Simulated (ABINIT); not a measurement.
Crystal: CaClF (Rorisite).

```
CELL_PARAMETERS angstrom
3.89400 0.00000 0.00000
0.00000 3.89400 0.00000
0.00000 0.00000 6.81800
ATOMIC_POSITIONS crystal
Ca 0.00000 0.50000 0.80380
Ca 0.50000 0.00000 0.19620
Cl 0.00000 0.50000 0.35680
Cl 0.50000 0.00000 0.64320
F 0.50000 0.50000 0.00000
F 0.00000 0.00000 0.00000
```

Base run:

| Property | Result |
| --- | --- |
| Program | ABINIT 10.8.3 (patched build) |
| Functional | AM05 |
| Potentials or basis | JTH PAW PBE v2.0 |
| Cutoff | 816 eV |
| k mesh | 7 × 7 × 4 |
| Occupations | fermi-dirac, width 0.05 eV |
| Spin | no spin polarisation |

Its results: band gap on the k mesh 5.58 eV, direct; pressure -1.2 GPa; largest force 0.141 eV/Å.

Q: After a change of settings the same cell gave: band gap on the k mesh 6.29 eV, direct; pressure -1.8 GPa; largest force 0.196 eV/Å. Which change was it?
A. functional from AM05 to PBEsol
B. functional from AM05 to SCAN
C. functional from AM05 to BLYP
D. functional from AM05 to LDA

A: B.

SCAN gives the wider gap, since meta-GGAs in the generalised Kohn-Sham scheme recover part of the derivative discontinuity.

Caveats: the PAW data sets were made with another functional, which shifts forces and pressure a little.

Time and hardware: 6 timed runs behind this (inputs of 6 atoms) needed 3.6 to 9.5 min of wall time each (median 3.7 min), on 4 MPI ranks of Arm Neoverse V1. Of these: LDA band structure, 3.6 min; BLYP band structure, 3.6 min; AM05 band structure, 3.6 min; PBEsol band structure, 3.7 min; SCAN band structure, 9.5 min. This isn't a like-for-like benchmark. The hosts were shared with other jobs.
